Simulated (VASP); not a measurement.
# TaS2 (P6_3/mmc) in VASP: relaxation of cell and atoms with LDA

Aim: the relaxation of cell and atoms of TaS2 with LDA.

Program: VASP 6.6.1. These are calculated values, not measurements. Logs are shortened: lines on timing, memory, paths and dates and some standing lists are left out, and cuts for length are marked.

### Step 1. The structure

It takes space group P6_3/mmc (No. 194, hexagonal). Conventional cell: a = 3.339 Å, b = 3.339 Å, c = 12.551 Å, α = 90.00°, β = 90.00°, γ = 120.00°. Ta (site symmetry -6m2) has 6 S at 2.47 Å as nearest neighbours. Around S (site symmetry 3m) lie 3 Ta at 2.47 Å.

The cell is a database's computed one.

### Step 2. Relaxation of cell and atoms, LDA

File INCAR:

```
SYSTEM = TaS2
PREC = Accurate ; ENCUT = 600
EDIFF = 1E-7 ; ISMEAR = -1
SIGMA = 0.05 ; LREAL = .FALSE.
LASPH = .TRUE. ; NELM = 80
ALGO = Normal ; ISIF = 3
LWAVE = .FALSE. ; LCHARG = .FALSE.
IBRION = 2 ; NSW = 60
EDIFFG = -0.01
```

File KPOINTS:

```
Automatic mesh
0
G
  9 9 3
  0 0 0
```

File POSCAR:

```
TaS2
1.0
    3.3385202152      0.0000000000      0.0000000000
   -1.6692601076      2.8912433174      0.0000000000
    0.0000000000      0.0000000000     12.5510734900
Ta S
2 4
Direct
    0.0000000000      0.0000000000      0.7500000000
    0.0000000000      0.0000000000      0.2500000000
    0.3333333333      0.6666666667      0.3734672200
    0.6666666667      0.3333333333      0.8734672200
    0.6666666667      0.3333333333      0.6265327800
    0.3333333333      0.6666666667      0.1265327800
```

Potentials or basis: VASP PAW LDA potentials, release 64 (Ta_pv, S).

Started as:

```bash
$ cat potpaw_LDA.64/Ta_pv/POTCAR potpaw_LDA.64/S/POTCAR > POTCAR
$ mpirun -np 1 vasp_std > vasp.out
```

OUTCAR:

```text
SYSTEM = TaS2
   PREC = Accurate
   ENCUT = 600
   EDIFF = 1E-7
   ISMEAR = -1
   LREAL = .FALSE.
   LASPH = .TRUE.
   NELM = 80
   ISIF = 3
   IBRION = 2
   NSW = 60
   EDIFFG = -0.01

 ion  position               nearest neighbor table
   1  0.000  0.000  0.750-   4 2.47   5 2.47   4 2.47   5 2.47   4 2.47   5 2.47
   2  0.000  0.000  0.250-   3 2.47   6 2.47   3 2.47   6 2.47   3 2.47   6 2.47
   3  0.333  0.667  0.373-   2 2.47   2 2.47   2 2.47
   4  0.667  0.333  0.873-   1 2.47   1 2.47   1 2.47
   5  0.667  0.333  0.627-   1 2.47   1 2.47   1 2.47
   6  0.333  0.667  0.127-   2 2.47   2 2.47   2 2.47

  LATTYP: Found a hexagonal cell.
 ALAT       =     3.3385202152
 C/A-ratio  =     3.7594720658

  Lattice vectors:

 A1 = (   3.3385202152,   0.0000000000,   0.0000000000)
 A2 = (  -1.6692601076,   2.8912433174,   0.0000000000)
 A3 = (   0.0000000000,   0.0000000000,  12.5510734900)

Analysis of symmetry for initial positions (statically):
=====================================================================
 Subroutine PRICEL returns:
 Original cell was already a primitive cell.

 Routine SETGRP: Setting up the symmetry group for a
 hexagonal supercell.

 Subroutine GETGRP returns: Found 24 space group operations
 (whereof 12 operations were pure point group operations)
 out of a pool of 24 trial point group operations.

The static configuration has the point symmetry D_3d.
 The point group associated with its full space group is D_6h.

Analysis of symmetry for dynamics (positions and initial velocities):
=====================================================================
 Subroutine PRICEL returns:
 Original cell was already a primitive cell.

 Routine SETGRP: Setting up the symmetry group for a
 hexagonal supercell.

 Subroutine GETGRP returns: Found 24 space group operations
 (whereof 12 operations were pure point group operations)
 out of a pool of 24 trial point group operations.

The dynamic configuration has the point symmetry D_3d.
 The point group associated with its full space group is D_6h.

 Subroutine INISYM returns: Found 24 space group operations
 (whereof 12 operations are pure point group operations),
 and found     1 'primitive' translations

----------------------------------------------------------------------------------------

                                     Primitive cell

  volume of cell :     121.1489

  direct lattice vectors                    reciprocal lattice vectors
     3.338520215  0.000000000  0.000000000     0.299533906  0.172935981  0.000000000
    -1.669260108  2.891243317  0.000000000     0.000000000  0.345871962  0.000000000
     0.000000000  0.000000000 12.551073490     0.000000000  0.000000000  0.079674460

  length of vectors
     3.338520215  3.338520215 12.551073490     0.345871962  0.345871962  0.079674460

  position of ions in fractional coordinates (direct lattice)
     0.000000000  0.000000000  0.750000000
     0.000000000  0.000000000  0.250000000
     0.333333333  0.666666667  0.373467220
     0.666666667  0.333333333  0.873467220
     0.666666667  0.333333333  0.626532780
     0.333333333  0.666666667  0.126532780

  ion indices of the primitive-cell ions
   primitive index   ion index
                 1           1
                 2           2
                 3           3
                 4           4
                 5           5
                 6           6

----------------------------------------------------------------------------------------

 KPOINTS: Automatic mesh

Automatic generation of k-mesh.
 Grid dimensions read from file:
 generate k-points for:    9    9    3

 Generating k-lattice:

  Cartesian coordinates                     Fractional coordinates (reciprocal lattice)
     0.033281545  0.019215109  0.000000000     0.111111111  0.000000000  0.000000000
     0.000000000  0.038430218  0.000000000     0.000000000  0.111111111  0.000000000
     0.000000000  0.000000000  0.026558153     0.000000000  0.000000000  0.333333333

  Length of vectors
     0.038430218  0.038430218  0.026558153

  Shift w.r.t. Gamma in fractional coordinates (k-lattice)
     0.000000000  0.000000000  0.000000000

 Subroutine IBZKPT returns following result:
 ===========================================

 Found     24 irreducible k-points:

 Following reciprocal coordinates:
            Coordinates               Weight
  0.000000  0.000000  0.000000      1.000000
  0.111111 -0.000000  0.000000      6.000000
  0.222222 -0.000000  0.000000      6.000000
  0.333333 -0.000000  0.000000      6.000000
  0.444444 -0.000000  0.000000      6.000000
  0.111111  0.111111  0.000000      6.000000
[... 16 lines left out ...]
  0.333333  0.222222  0.333333     24.000000
  0.333333  0.333333  0.333333      4.000000
   k-points           NKPTS =     24   k-points in BZ     NKDIM =     24   number of bands    NBANDS=     27
   number of dos      NEDOS =    301   number of ions     NIONS =      6
   total plane-waves  NPLWV =  78400
   dimension x,y,z NGX =    28 NGY =   28 NGZ =  100
   dimension x,y,z NGXF=    56 NGYF=   56 NGZF=  200
   ions per type =               2   4
   NGX,Y,Z   is equivalent  to a cutoff of  13.94, 13.94, 13.25 a.u.
   NGXF,Y,Z  is equivalent  to a cutoff of  27.89, 27.89, 26.49 a.u.
 SYSTEM =  TaS2
   PREC   = accura    normal or accurate (medium, high low for compatibility)
   ISTART =      0    job   : 0-new  1-cont  2-samecut
   ICHARG =      2    charge: 1-file 2-atom 10-const
   ISPIN  =      1    spin polarized calculation?
   LNONCOLLINEAR =      F non collinear calculations
   LSORBIT =      F    spin-orbit coupling
   LASPH  =      T    aspherical Exc in radial PAW
   ENCUT  =  600.0 eV  44.10 Ry    6.64 a.u.   6.67  6.67 25.07*2*pi/ulx,y,z
   NELM   =     80;   NELMIN=  2; NELMDL= -5     # of ELM steps
   EDIFF  = 0.1E-06   stopping-criterion for ELM
   LREAL  =      F    real-space projection
   EDIFFG = -.1E-01   stopping-criterion for IOM
   NSW    =     60    number of steps for IOM
   IBRION =      2    ionic relax: 0-MD 1-quasi-New 2-CG
   NFREE  =      1    steps in history (QN), initial steepest desc. (CG)
   ISIF   =      3    stress and relaxation
   ISYM   =      2    0-nonsym 1-usesym 2-fastsym
   POTIM  = 0.5000    time-step for ionic-motion
   TEBEG  =    0.0;   TEEND  =   0.0 temperature during run
   PSTRESS=    0.0 pullay stress
   NELECT =      46.0000    total number of electrons
   NUPDOWN=      -1.0000    fix difference up-down
   EMIN   =  10.00;   EMAX   =-10.00  energy-range for DOS
   EFERMI =   0.00;   METHOD = LEGACY
   ISMEAR =    -1;   SIGMA  =   0.05  broadening in eV -4-tet -1-fermi 0-gaus
   EFERMI_NEDOS =   21; number of points for ismear=-14 and -15
   IALGO  =     38    algorithm
   IMIX   =      4    mixing-type and parameters
     AMIX     =   0.40;   BMIX     =  1.00
     AMIX_MAG =   1.60;   BMIX_MAG =  1.00
  volume/ion in A,a.u.               =      20.19       136.26
  Fermi-wavevector in a.u.,A,eV,Ry     =   1.185462  2.240198 19.120538  1.405320
  Thomas-Fermi vector in A             =   2.321655
   LORBIT       =      0    0 simple, 1 ext, 2 COOP (PROOUT), +10 PAW based schemes
   GGA     = CA    functional components
   LHFCALC =     F    Hartree Fock is set to
   AEXX    =    0.0000 exact exchange contribution
   IVDW    =     0    specifies the selected vdW correction
   LEPSILON=     F    determine dielectric tensor
   LRPA    =     F    only Hartree local field effects (RPA)
 conjugate gradient relaxation of ions
 non-spin polarized calculation
  energy-cutoff  :      600.00
  volume of cell :      121.15
 maximum number of plane-waves:      4095
 NGX is ok and might be reduce to    28
   NGX = 13   NGY = 13   NGZ = 51

--------------------------------------- Ionic step        1  -------------------------------------------

 number of electron      45.9999993 magnetization

 Free energy of the ion-electron system (eV)
  ---------------------------------------------------
  ext. energy  EPLUGINS =         0.00000000
  ---------------------------------------------------
  free energy    TOTEN  =       -51.02393998 eV

  energy without entropy =      -50.98760523  energy(sigma->0) =      -51.00577261

------------------------ aborting loop because EDIFF is reached ----------------------------------------

  FORCE on cell =-STRESS in cart. coord.  units (eV):
  Direction    XX          YY          ZZ          XY          YZ          ZX
  --------------------------------------------------------------------------------------
  -------------------------------------------------------------------------------------
  Total       -4.4221457     -4.4221457     -2.9403260      0.0000000      0.0000000      0.0000000
  in kB      -58.4822540    -58.4822540    -38.8853977      0.0000000      0.0000000      0.0000000
  external PRESSURE =     -51.9499686 kB  Pullay stress =       0.0000000 kB
[... 101 lines left out ...]
  FREE ENERGIE OF THE ION-ELECTRON SYSTEM (eV)
  ---------------------------------------------------
  free  energy   TOTEN  =       -51.1024335381 eV

  energy  without entropy=      -51.0676950732  energy(sigma->0) =      -51.08506431

[... ionic steps 4 to 21 ...]

--------------------------------------- Ionic step       22  -------------------------------------------

 number of electron      46.0000005 magnetization

------------------------ aborting loop because EDIFF is reached ----------------------------------------

  FORCE on cell =-STRESS in cart. coord.  units (eV):
  Direction    XX          YY          ZZ          XY          YZ          ZX
  --------------------------------------------------------------------------------------
  -------------------------------------------------------------------------------------
  Total        0.0506171      0.0506171      0.0180609      0.0000000     -0.0000000      0.0000000
  in kB        0.7563808      0.7563808      0.2698878      0.0000000     -0.0000000      0.0000000
  external PRESSURE =       0.5942165 kB  Pullay stress =       0.0000000 kB
[... 65 lines left out ...]
  energy  without entropy=      -51.1608484418  energy(sigma->0) =      -51.17695259

--------------------------------------- Ionic step       24  -------------------------------------------

 number of electron      46.0000005 magnetization

 Free energy of the ion-electron system (eV)
  ---------------------------------------------------
  ext. energy  EPLUGINS =         0.00000000
  ---------------------------------------------------
  free energy    TOTEN  =       -51.19306088 eV

  energy without entropy =      -51.16084219  energy(sigma->0) =      -51.17695154

 E-fermi :   5.4029     XC(G=0): -11.2000

 val. band max:        5.3745249493   @ k =   0.3333   0.1111   0.0000
 cond. band min:       5.4029522081   @ k =   0.2222   0.2222   0.0000
 fundamental gap:      0.0284272588
 Fermi energy:         5.4028507898

 k-point     1 :       0.0000    0.0000    0.0000
  band No.  band energies     occupation
      1     -28.7877      2.00000
      2     -28.7874      2.00000
      3     -28.6295      2.00000
      4     -28.6295      2.00000
      5     -28.6295      2.00000
      6     -28.6295      2.00000
[... 742 lines left out ...]
  FREE ENERGIE OF THE ION-ELECTRON SYSTEM (eV)
  ---------------------------------------------------
  free  energy   TOTEN  =       -51.1930608837 eV

  energy  without entropy=      -51.1608421923  energy(sigma->0) =      -51.17695154

 reached required accuracy - stopping structural energy minimisation
```

Wall time 25 min (1 thread of AMD EPYC 7R13 (Zen 3), shared host); peak memory 0.25 GiB.

Results:

| Property | Result |
| --- | --- |
| Free energy | -51.1931 eV |
| Relaxed volume | 17.88 Å³/atom |
| Relaxed cell | a = 3.274 Å, b = 3.274 Å, c = 11.556 Å, α = 90.00°, β = 90.00°, γ = 120.00° |
| Space group after relaxing (to 0.05 Å) | P6_3/mmc (No. 194) |
| Energy gained by relaxing | 28.2 meV/atom |
| Ionic steps | 24 |
| Pressure after relaxing | 0.0 GPa |
| Largest force after relaxing | 0.006 eV/Å |
| Band gap on the k mesh | none (metal or under the smearing width) |

Forces in eV/Å, atoms in the order of the input:
```
Ta   0.000  0.000  0.000
Ta   0.000  0.000  0.000
S    0.000  0.000  0.006
S    0.000  0.000  0.006
S    0.000  0.000 -0.006
S    0.000  0.000 -0.006
```

Step by step:
| step | energy change (eV) | largest force (eV/Å) | pressure (GPa) | volume (Å³) |
| --- | --- | --- | --- | --- |
| 1 | 0.0000 | 0.2371 | -5.19 | 121.15 |
| 2 | 0.1383 | 1.4930 | 10.01 | 110.02 |
| 3 | -0.0785 | 0.3586 | -0.18 | 116.81 |
| 4 | -0.0946 | 0.1046 | -0.30 | 115.79 |
| 5 | -0.0947 | 0.0910 | -0.30 | 115.74 |
| 6 | -0.1023 | 0.1222 | -0.01 | 114.92 |
| 7 | -0.1209 | 0.2209 | 0.96 | 112.49 |
| 8 | -0.1325 | 0.4254 | 3.28 | 107.67 |
| 9 | -0.1336 | 0.4186 | 3.25 | 107.59 |
| 10 | -0.1368 | 0.3984 | 3.17 | 107.38 |
| 11 | -0.1424 | 0.3574 | 3.01 | 106.94 |
| 12 | -0.1511 | 0.2757 | 2.72 | 106.07 |
| 13 | -0.1551 | 0.1109 | 2.31 | 104.31 |
| 14 | -0.1559 | 0.1603 | 2.41 | 104.81 |
| 15 | -0.1599 | 0.1255 | 1.98 | 105.21 |
| 16 | -0.1672 | 0.0224 | 0.74 | 106.41 |
| 17 | -0.1618 | 0.1772 | -1.56 | 108.84 |
| 18 | -0.1683 | 0.0348 | 0.06 | 107.12 |
| 19 | -0.1685 | 0.0266 | 0.05 | 107.13 |
| 20 | -0.1690 | 0.0014 | 0.06 | 107.18 |
| 21 | -0.1688 | 0.0489 | 0.06 | 107.28 |
| 22 | -0.1691 | 0.0182 | 0.06 | 107.22 |
| 23 | -0.1691 | 0.0113 | 0.00 | 107.25 |
| 24 | -0.1691 | 0.0060 | -0.05 | 107.27 |

Final structure:
```yaml
crystal:
  lattice:
    - [3.27389, 0.00000, 0.00000]
    - [-1.63694, 2.83527, 0.00000]
    - [0.00000, 0.00000, 11.55641]
  atoms:
    - { symbol: Ta, position: [0.00000, 0.00000, 0.75000] }
    - { symbol: Ta, position: [0.00000, 0.00000, 0.25000] }
    - { symbol: S, position: [0.33333, 0.66667, 0.38428] }
    - { symbol: S, position: [0.66667, 0.33333, 0.88428] }
    - { symbol: S, position: [0.66667, 0.33333, 0.61572] }
    - { symbol: S, position: [0.33333, 0.66667, 0.11572] }
```

The run has no spin-orbit coupling, so splittings on Ta are missing.
